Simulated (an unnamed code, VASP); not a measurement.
**InP in VASP and in the unnamed code**

INCAR

```
PREC = Accurate
ENCUT = 600
EDIFF = 1E-6
ISMEAR = 0
SIGMA = 0.1
LREAL = False
LASPH = True
NELM = 100
ALGO = Fast
ISIF = 3
LWAVE = False
LCHARG = False
GGA = PE
IVDW = 12
IBRION = 2
NSW = 70
EDIFFG = -0.02
```

File KPOINTS:

```
regular mesh
0
Gamma
  18 18 18
```

Contents of POSCAR:

```
InP
1.0
    0.0000000000      2.7724027195      2.7724027195
    2.7724027195      0.0000000000      2.7724027195
    2.7724027195      2.7724027195      0.0000000000
In P
1 1
Direct
    0.0000000000      0.0000000000      0.0000000000
    0.5000000000      0.5000000000      0.5000000000
```

Input for the unnamed code:

```yaml
crystal:
  lattice:
    - [0.0, 2.7724027195, 2.7724027195]
    - [2.7724027195, 0.0, 2.7724027195]
    - [2.7724027195, 2.7724027195, 0.0]
  atoms:
    - { symbol: In, position: [0.0, 0.0, 0.0] }
    - { symbol: P, position: [0.5, 0.5, 0.5] }
basis:
  ecutwfc: 420
kpoints:
  mp_grid: { grid: [18, 18, 18] }
hamiltonian:
  xc: pbe
  dispersion: d3bj
scf:
  occupations: { method: gaussian, width: 0.1 }
output:
  forces: true
  stress: true
  eigenvalues: true
relax:
  adjacent_minimum: "off"
  f_tol: 0.02
  max_steps: 50
  cell: { stress_tol: 0.1 }
```

Measurements of this composition are mostly on another form, of space group No. 216.

Alike in both runs: task relaxation of cell and atoms; functional PBE; dispersion D3(BJ); k mesh 18 × 18 × 18; occupations gaussian, width 0.1 eV; no spin polarisation.

```csv
,VASP,unnamed code
version,VASP 6.6.1,unnamed code
potentials or method,"VASP PAW PBE potentials, release 64 (In_d, P)","scalar-relativistic, plane waves, PAW"
plane-wave cutoff (eV),600,420
valence electrons in the cell,18,18
```

|  | VASP | unnamed code | unnamed code less VASP |
| --- | --- | --- | --- |
| gap on the k mesh at the Fermi level, each at its own relaxed structure (eV) | none | none | - |
| relaxed volume (Å³/atom) | 20.44 | 20.44 | +0.003 |
| relaxed cell length with the largest relative difference (Å) | 3.867 | 3.867 | +0.0002 |
| energy change over the relaxation (meV/atom) | -9 | -9 | -0.1 |

A gap of «none» marks a metal or a gap that the smearing closes.

Caveats: pairwise dispersion overbinds metals, which lowers pressure and volume.

Cost of the runs:

|  | VASP | unnamed code |
| --- | --- | --- |
| wall time | not given | 86 s |
| run on | 1 core | 1 thread |
| processor | Intel Xeon Platinum 8488C (Sapphire Rapids) | Intel Xeon at 2.5 GHz (Skylake/Cascade Lake) |
| launch command | `mpirun -np 1 vasp_std > vasp.out` | `dft run input.yaml --threads 1 --pin off --max-ram 2560MiB --backend cpu --events-out ev --progress --plain --runs-dir out` |

Each run was timed once on a shared host, so it is rough. The unnamed code's time covers its whole relaxation, of 5 steps. The unnamed code was a development build.
